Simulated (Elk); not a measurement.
NdN under changes of volume

One of the cells (16.895 Å³/atom); the others are scaled copies at fixed shape and fractional positions:

```
Nd N
1.0
     0.00000    2.56600    2.56600
     2.56600    0.00000    2.56600
     2.56600    2.56600    0.00000
Nd N
1 1
Direct
  0.50000 0.50000 0.50000
  0.00000 0.00000 0.00000
```

| Property | Result |
| --- | --- |
| Program | Elk 11.2.3 (patched build) |
| Functional | PBEsol |
| Potentials or basis | APW+lo converged |
| rgkmax | 10 |
| k mesh | 9 × 9 × 9 |
| Occupations | fermi-dirac, width 0.05 eV |
| Spin | collinear spin, ferromagnetic start |
| Seed fields in the spheres | [3.0, 0.0] a.u. |

```tsv
volume (Å³/atom)	energy over the lowest point (meV/atom)	moment (μB per cell)
15.882	0.00	2.98
16.220	8.88	2.98
16.558	21.74	2.99
16.895	38.39	2.99
17.233	?	?
17.571	83.19	3.00
17.909	110.55	3.00
```

Problem. What does the run at 17.233 Å³/atom give?

Solution. Energy over the lowest point 59.23 meV/atom; moment 2.99 μB per cell.

Worked out: A Birch-Murnaghan fit of order 3 (a polynomial in V^(-2/3)) to the other rows has no minimum within the range. It gives 59.02 meV/atom at 17.233 Å³/atom, against the run's 59.23. A straight line through the other rows of the moment, of slope 0.011 μB per Å³/atom, gives 2.99 μB, against the run's 2.99.

Energies are extrapolated to zero smearing.

Caveats: no other magnetic states were tried; the magnetic or orbital state may not be the lowest; without U or exact exchange the f levels are misplaced, which can close gaps and shift moments and volumes.

Time and hardware: 7 timed runs behind this (PBEsol equation of state; inputs of 2 atoms) took 83 to 93 s of wall time each (median 87 s), on 4 threads of Arm Neoverse V2. Launch command: `OMP_NUM_THREADS=4 elk`. The hosts were shared with other jobs, which can slow a run.
